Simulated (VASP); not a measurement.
# HfB (Fm-3m) in VASP: settings compared, part 2 of 2

VASP 6.6.1. The steps go on from the part before.

**4. Relaxation of cell and atoms, RPBE**

The input, INCAR:

```
ALGO = Normal ; EDIFF = 1E-7
EDIFFG = -0.005 ; ENCUT = 600
GGA = RP ; IBRION = 2
ISIF = 3 ; ISMEAR = -1
LASPH = T ; LCHARG = F
LREAL = F ; LWAVE = F
NELM = 80 ; NSW = 40
PREC = Accurate ; SIGMA = 0.05
```

The input, KPOINTS:

```
k-points
0
Gamma
  10 10 10
```

The input, POSCAR:

```
HfB
1.0
    0.0000000000      2.3100000000      2.3100000000
    2.3100000000      0.0000000000      2.3100000000
    2.3100000000      2.3100000000      0.0000000000
Hf B
1 1
Direct
    0.5000000000      0.5000000000      0.5000000000
    0.0000000000      0.0000000000      0.0000000000
```

Potentials or basis: VASP PAW PBE potentials, release 64 (Hf_pv, B).

Started as:

```console
> cat potpaw_PBE.64/Hf_pv/POTCAR potpaw_PBE.64/B/POTCAR > POTCAR
> mpirun -np 1 vasp_std > vasp.out
```

OUTCAR:

```text
EDIFF = 1E-7
   EDIFFG = -0.005
   ENCUT = 600
   GGA = RP
   IBRION = 2
   ISIF = 3
   ISMEAR = -1
   LASPH = T
   LREAL = F
   NELM = 80
   NSW = 40
   PREC = Accurate

 ion  position               nearest neighbor table
   1  0.500  0.500  0.500-   2 2.31   2 2.31   2 2.31   2 2.31   2 2.31   2 2.31
   2  0.000  0.000  0.000-   1 2.31   1 2.31   1 2.31   1 2.31   1 2.31   1 2.31

  LATTYP: Found a face centered cubic cell.
 ALAT       =     4.6200000000

  Lattice vectors:

 A1 = (   0.0000000000,   2.3100000000,   2.3100000000)
 A2 = (   2.3100000000,   0.0000000000,   2.3100000000)
 A3 = (   2.3100000000,   2.3100000000,   0.0000000000)

Analysis of symmetry for initial positions (statically):
=====================================================================
 Subroutine PRICEL returns:
 Original cell was already a primitive cell.

 Routine SETGRP: Setting up the symmetry group for a
 face centered cubic supercell.

 Subroutine GETGRP returns: Found 48 space group operations
 (whereof 48 operations were pure point group operations)
 out of a pool of 48 trial point group operations.

The static configuration has the point symmetry O_h .

Analysis of symmetry for dynamics (positions and initial velocities):
=====================================================================
 Subroutine PRICEL returns:
 Original cell was already a primitive cell.

 Routine SETGRP: Setting up the symmetry group for a
[... 339 lines left out ...]

 Free energy of the ion-electron system (eV)
  ---------------------------------------------------
  ext. energy  EPLUGINS =         0.00000000
  ---------------------------------------------------
  free energy    TOTEN  =       -16.73290256 eV

  energy without entropy =      -16.71820160  energy(sigma->0) =      -16.72555208

 E-fermi :   4.2593     XC(G=0): -11.5236

 val. band max:        4.2430584926   @ k =  -0.2000   0.1000   0.0000
 cond. band min:       4.2848527531   @ k =   0.3000   0.3000   0.0000
 fundamental gap:      0.0417942605
 Fermi energy:         4.2593308156

 k-point     1 :       0.0000    0.0000    0.0000
  band No.  band energies     occupation
      1     -24.8888      2.00000
      2     -24.8888      2.00000
      3     -24.8888      2.00000
      4      -4.8097      2.00000
      5       6.3232      0.00000
      6       6.3232      0.00000
      7       6.3232      0.00000
      8       7.8052      0.00000
      9       7.8052      0.00000
     10       7.8052      0.00000
[... 287 lines left out ...]
 k-point    24 :       0.4000    0.3000    0.0000
  band No.  band energies     occupation
      1     -25.1876      2.00000
      2     -25.0117      2.00000
      3     -24.9995      2.00000
      4      -2.1799      2.00000
      5       2.1642      2.00000
      6       3.7198      1.99996
      7       5.3763      0.00000
      8       6.1017      0.00000
      9       9.6516      0.00000
     10      11.0035      0.00000

 [... further k-points ...]

------------------------ aborting loop because EDIFF is reached ----------------------------------------

  FORCE on cell =-STRESS in cart. coord.  units (eV):
  Direction    XX          YY          ZZ          XY          YZ          ZX
  --------------------------------------------------------------------------------------
  -------------------------------------------------------------------------------------
  Total       -0.0016964     -0.0016964     -0.0016964      0.0000000      0.0000000     -0.0000000
  in kB       -0.0943351     -0.0943351     -0.0943351      0.0000000      0.0000000     -0.0000000
  external PRESSURE =      -0.0943351 kB  Pullay stress =       0.0000000 kB
[... 17 lines left out ...]
  FREE ENERGIE OF THE ION-ELECTRON SYSTEM (eV)
  ---------------------------------------------------
  free  energy   TOTEN  =       -16.7329025616 eV

  energy  without entropy=      -16.7182016020  energy(sigma->0) =      -16.72555208

 reached required accuracy - stopping structural energy minimisation
```

OSZICAR:

```text
N       E                     dE             d eps       ncg     rms          rms(c)
DAV:   1     0.180386673799E+02    0.18039E+02   -0.82772E+03   940   0.137E+03
DAV:   2    -0.169514777077E+02   -0.34990E+02   -0.33599E+02  1194   0.208E+02
DAV:   3    -0.179110789385E+02   -0.95960E+00   -0.94078E+00  1232   0.248E+01
DAV:   4    -0.179178503554E+02   -0.67714E-02   -0.67438E-02  1152   0.193E+00
[... 127 lines left out ...]
       N       E                     dE             d eps       ncg     rms          rms(c)
DAV:   1    -0.167329260359E+02   -0.33018E-04   -0.66667E-04   942   0.256E-01    0.583E-02
DAV:   2    -0.167329077020E+02    0.18334E-04   -0.29185E-05   940   0.549E-02    0.302E-02
DAV:   3    -0.167329025291E+02    0.51729E-05   -0.17030E-05  1010   0.368E-02    0.264E-02
DAV:   4    -0.167329025616E+02   -0.32489E-07   -0.18557E-07   908   0.518E-03
  19 F= -.16732903E+02 E0= -.16725552E+02  d E =-.472741E-04
```

CONTCAR:

```text
HfB
   1.00000000000000
     0.0000000000000000    2.4332136180241939    2.4332136180241939
     2.4332136180241939    0.0000000000000000    2.4332136180241939
     2.4332136180241939    2.4332136180241939   -0.0000000000000000
  Hf              B
     1     1
Direct
     0.5000000000000000    0.5000000000000000    0.5000000000000000
     0.0000000000000000    0.0000000000000000    0.0000000000000000

  0.00000000E+00  0.00000000E+00  0.00000000E+00
  0.00000000E+00  0.00000000E+00  0.00000000E+00
```

Wall time 89 s (1 thread of Intel Xeon Platinum 8488C (Sapphire Rapids), shared host); peak memory 0.17 GiB.

What came out:

- Free energy: -16.7329 eV
- Relaxed volume: 14.41 Å³/atom
- Relaxed cell: a = 3.441 Å, b = 3.441 Å, c = 3.441 Å, α = 60.00°, β = 60.00°, γ = 60.00°
- Space group after relaxing (to 0.05 Å): Fm-3m (No. 225)
- Energy gained by relaxing: 196.1 meV/atom
- Ionic steps: 19
- Pressure after relaxing: 0.0 GPa
- Band gap on the k mesh: none (metal or under the smearing width)

The path:
```
step  energy change (eV)  largest force (eV/Å)  pressure (GPa)  volume (Å³)
   1              0.0000                0.0000           34.33        24.65
   2              0.1478                0.0000          -22.49        35.33
   3             -0.3917                0.0000           -1.06        29.00
   4             -0.3923                0.0000           -0.17        28.84
   5             -0.3922                0.0000            0.33        28.75
   6             -0.3922                0.0000            0.34        28.75
   7             -0.3923                0.0000            0.30        28.76
   8             -0.3923                0.0000            0.30        28.76
   9             -0.3923                0.0000            0.30        28.76
  10             -0.3923                0.0000            0.30        28.76
  11             -0.3923                0.0000            0.30        28.76
  12             -0.3923                0.0000            0.30        28.76
  13             -0.3923                0.0000            0.30        28.76
  14             -0.3923                0.0000            0.28        28.76
  15             -0.3923                0.0000            0.25        28.77
  16             -0.3923                0.0000            0.20        28.78
  17             -0.3923                0.0000            0.09        28.80
  18             -0.3923                0.0000           -0.13        28.83
  19             -0.3923                0.0000           -0.01        28.81
```

Final structure:
```
Hf B
1.0
     0.00000    2.43321    2.43321
     2.43321    0.00000    2.43321
     2.43321    2.43321    0.00000
Hf B
1 1
Direct
  0.50000 0.50000 0.50000
  0.00000 0.00000 0.00000
```

Caveat: the volume moved by over 15 % at a fixed basis, so the end points are rough; the PAW data sets were made with another functional, which shifts forces and pressure a little.

**5. Relaxation of cell and atoms, revPBE**

Edit INCAR of step 4 so:

```diff
@@ -2,3 +2,3 @@
 EDIFFG = -0.005 ; ENCUT = 600
-GGA = RP ; IBRION = 2
+GGA = RE ; IBRION = 2
 ISIF = 3 ; ISMEAR = -1
```

KPOINTS is that of step 4.

POSCAR is that of step 4.

Started as:

```console
> cat potpaw_PBE.64/Hf_pv/POTCAR potpaw_PBE.64/B/POTCAR > POTCAR
> mpirun -np 1 vasp_std > vasp.out
```

Wall time 99 s (1 thread of Intel Xeon Platinum 8488C (Sapphire Rapids), shared host); peak memory 0.17 GiB.

Results (log left out):

- Free energy: -16.8844 eV
- Relaxed volume: 14.33 Å³/atom
- Relaxed cell: a = 3.435 Å, b = 3.435 Å, c = 3.435 Å, α = 60.00°, β = 60.00°, γ = 60.00°
- Space group after relaxing (to 0.05 Å): Fm-3m (No. 225)
- Energy gained by relaxing: 184.6 meV/atom
- Ionic steps: 19
- Pressure after relaxing: 0.0 GPa
- Band gap on the k mesh: none (metal or under the smearing width)

The path:
```
step  energy change (eV)  largest force (eV/Å)  pressure (GPa)  volume (Å³)
   1              0.0000                0.0000           33.32        24.65
   2              0.1494                0.0000          -22.40        34.98
   3             -0.3685                0.0000           -1.03        28.85
   4             -0.3691                0.0000           -0.16        28.70
   5             -0.3691                0.0000            0.33        28.61
   6             -0.3691                0.0000            0.34        28.61
   7             -0.3691                0.0000            0.30        28.62
   8             -0.3691                0.0000            0.30        28.62
   9             -0.3691                0.0000            0.30        28.62
  10             -0.3691                0.0000            0.30        28.62
  11             -0.3691                0.0000            0.30        28.62
  12             -0.3691                0.0000            0.30        28.62
  13             -0.3691                0.0000            0.30        28.62
  14             -0.3691                0.0000            0.27        28.62
  15             -0.3691                0.0000            0.25        28.63
  16             -0.3691                0.0000            0.19        28.64
  17             -0.3691                0.0000            0.08        28.66
  18             -0.3691                0.0000           -0.15        28.69
  19             -0.3691                0.0000           -0.01        28.67
```

Final structure:
```xyz
2
Lattice="0.0000 2.4292 2.4292 2.4292 0.0000 2.4292 2.4292 2.4292 0.0000" Properties=species:S:1:pos:R:3 pbc="T T T"
Hf    2.4292    2.4292    2.4292
B     0.0000    0.0000    0.0000
```

Levels at points of the mesh, in eV from the Fermi level:
```tsv
k point	band 5	band 6	band 7	band 8	band 9	band 10
(0.00, 0.00, 0.00)	2.06	2.06	2.06	3.56	3.56	3.56
(0.50, 0.00, 0.00)	-4.54	-1.10	-1.10	5.60	5.60	6.41
(0.50, 0.50, 0.00)	-1.28	-0.72	1.92	1.92	5.32	6.70
```

Caveat: the volume moved by over 15 % at a fixed basis, so the end points are rough; the PAW data sets were made with another functional, which shifts forces and pressure a little. Spin-orbit coupling is left out, which matters for the levels of Hf.

**6. For comparison**

An earlier run on the cell as given: functional PBE; potentials or basis VASP PAW PBE potentials, release 64 (Hf_pv, B); cutoff 520 eV; k mesh 10 × 10 × 10; occupations fermi-dirac, width 0.05 eV; no spin polarisation.

* Pressure: 30.5 GPa
* Band gap on the k mesh: none (metal or under the smearing width)

**7. The runs side by side**

| task | level | cell | cutoff (eV) | gap on the mesh (eV) | pressure (GPa) | relaxed volume (Å³/atom) |
| --- | --- | --- | --- | --- | --- | --- |
| relaxation of cell and atoms | PBE | relaxed | 600 | none | 0.0 | 14.13 |
| relaxation of cell and atoms | PBEsol | relaxed | 600 | none | 0.0 | 13.75 |
| relaxation of cell and atoms | RPBE | relaxed | 600 | none | 0.0 | 14.41 |
| relaxation of cell and atoms | revPBE | relaxed | 600 | none | 0.0 | 14.33 |
| single point | PBE | as given | 520 | none | 30.5 | - |

Alike in all rows: potentials or basis VASP PAW PBE potentials, release 64 (Hf_pv, B); no spin polarisation; k mesh 10 × 10 × 10; smearing fermi-dirac 0.05 eV.

Caveats: the PAW data sets were made with another functional, which shifts forces and pressure a little (some runs); the volume moved by over 15 % at a fixed basis, so the end points are rough (some runs); the pressure on the cell as given is tens of GPa (some runs).

Total energies depend on the potentials used, so only differences within one code and one set of settings carry meaning.
